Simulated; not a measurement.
## AlN: ideal shear of a crystal plane

Level of theory: DFT r2SCAN, scalar-relativistic, plane waves, PAW. Settings: plane waves to 500 eV, k-mesh 7×5×2 (Γ-centred), Gaussian smearing 0.05 eV. No spin polarisation. Energies are free energies at this smearing, counted from the undisturbed cell; pressure is positive in compression.

The undisturbed cell (relaxed at this level):

```xyz
16
Lattice="1.5533 -2.6905 0.0000 0.0000 0.0000 -4.9784 9.3200 5.3809 0.0000" Properties=species:S:1:pos:R:3 pbc="T T T"
Al    8.5433    3.1389   -4.9700
Al    0.7767    0.4484   -4.9700
Al    3.8833    0.4484   -4.9700
Al    5.4367    3.1389   -4.9700
Al    8.5433    4.9325   -2.4808
Al    2.3300   -0.4484   -2.4808
Al    3.8833    2.2420   -2.4808
Al    6.9900    2.2420   -2.4808
N     8.5433    3.1389   -3.0701
N     0.7767    0.4484   -3.0701
N     3.8833    0.4484   -3.0701
N     5.4367    3.1389   -3.0701
N     8.5433    4.9325   -0.5809
N     2.3300   -0.4484   -0.5809
N     3.8833    2.2420   -0.5809
N     6.9900    2.2420   -0.5809
```

The cut lies on the cell's a–b face, a (1 0 0) plane (indices in the standard cell, whose axes needn't be the Cartesian ones shown) of area 15.47 Å², between layers 1.79 Å apart. Vector c is tilted by f times 1·a + 0·b (length 3.107 Å) with the atoms' Cartesian places fixed: one unrelaxed fault a cell. The traction is dγ/du, the slope of γ against the slip u in Å. Some rows repeat others by symmetry and weren't run.

```
     f  γ (mJ/m²) traction (GPa)
0.0000          0             0.0
0.1000        232            14.9
0.2000        899            27.2
0.3000       1828            30.6
0.4000       2653            20.3
0.5000       2982             0.0
0.6000       2653           -20.3
0.7000       1828           -30.6
0.8000        899           -27.2
0.9000        232           -14.9
```

Problem. Read off the first barrier and the stress needed to climb it, and compare with Frenkel's sinusoid.

Solution. The first sampled maximum lies at f = 0.500, a slip of 1.55 Å, with γ ≈ 2982 mJ/m², which stands in for the unstable fault energy γ_us, and the steepest sampled slope before it is 30.6 GPa. A sinusoid γ = γ_us sin²(πu/λ) with its maximum there has λ = 3.11 Å and a largest slope πγ_us/λ = 30.2 GPa (1 mJ/m² per Å = 0.01 GPa).

Problem. Is there a metastable fault on this line?

Solution. Apart from points where γ returns to about zero, no local minimum shows among the samples, so at this sampling the line offers no fault for a dislocation to split on; a fault can still lie off the line.

The cut is rigid; relaxing the faces lowers these energies and usually the stresses.

Cost: 6 runs of about 4 core-minutes in all, on Arm Neoverse V1 (shared hosts).